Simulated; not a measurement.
What does the program print for the nuclei with this input?

The cell is a computed structure from the Materials Project (it need not be an observed phase), atoms as given.

```yaml
crystal:
  lattice:
    - [3.943533, 0.0, 0.0]
    - [0.0, 7.781088, 0.0]
    - [-0.013339, 0.0, 7.539348]
  atoms:
    - { symbol: W, position: [0.946034, 0.284237, 0.254784] }
    - { symbol: W, position: [0.053966, 0.715763, 0.745216] }
    - { symbol: W, position: [0.053966, 0.784237, 0.245216] }
    - { symbol: W, position: [0.946034, 0.215763, 0.754784] }
    - { symbol: O, position: [0.998919, 0.986613, 0.750727] }
    - { symbol: O, position: [0.001081, 0.013387, 0.249273] }
    - { symbol: O, position: [0.001233, 0.749598, 0.49843] }
    - { symbol: O, position: [0.506269, 0.730144, 0.749284] }
    - { symbol: O, position: [0.998919, 0.513387, 0.250727] }
    - { symbol: O, position: [0.001081, 0.486613, 0.749273] }
    - { symbol: O, position: [0.001233, 0.750402, 0.99843] }
    - { symbol: O, position: [0.493731, 0.230144, 0.750716] }
    - { symbol: O, position: [0.998767, 0.249598, 0.00157] }
    - { symbol: O, position: [0.506269, 0.769856, 0.249284] }
    - { symbol: O, position: [0.998767, 0.250402, 0.50157] }
    - { symbol: O, position: [0.493731, 0.269856, 0.250716] }
kpoints:
  mp_grid: { grid: [6, 3, 3] }
scf:
  occupations: { method: fermi_dirac, width: 0.02 }
hamiltonian:
  xc: pbe
  pseudopotentials: { kind: paw_fr }
output:
  forces: true
  stress: true
  populations: true
  efg: { quadrupole_moments_barn: { O: -0.02558 }, contact_densities: true }
magnetization:
  noncollinear: true
  spin_orbit: true
```

```sh
dft run input.yaml --threads 1 --pin off --max-ram 3072MiB --backend cpu --events-out ev --progress --plain --runs-dir out
```

Of the output, the block on the nuclei alone is shown; the set-up, the SCF iterations, energies, forces and stress are cut. One atom of each set with nearly equal values is shown.

```
--- PAW observables at the nuclei: V_zz in 10²¹ V/m², potentials from the cell's mean, atoms counted from 1 ---
  atom   1  W  V_zz =   +13.962088   η = 0.7021   by run symmetry: allowed
            electrostatic potential = -14856.347613 V   contact ρ = 8899576.767456 e/Å³
  atom   5  O  V_zz =    +3.560669   η = 0.4246   by run symmetry: allowed   C_q = -2.2024 MHz
            electrostatic potential = -622.427564 V   contact ρ = 2157.938431 e/Å³
  atom   7  O  V_zz =    +6.078287   η = 0.0416   by run symmetry: allowed   C_q = -3.7596 MHz
            electrostatic potential = -622.541254 V   contact ρ = 2157.027596 e/Å³
  atom   8  O  V_zz =    +2.882954   η = 0.3418   by run symmetry: allowed   C_q = -1.7832 MHz
            electrostatic potential = -622.409950 V   contact ρ = 2158.189253 e/Å³
```

Hardware: 1 thread of Arm Neoverse V2 (aarch64; 8 cores open to the job, memory cap 3.0 GiB, no GPU), a shared host with a load of 0.6 a core. Wall time 4.5 min, CPU time 4.5 min, peak memory 1.6 GiB.

The largest force is 0.4 eV/Å, so the atoms aren't at the calculated equilibrium and relaxing them would move these values.
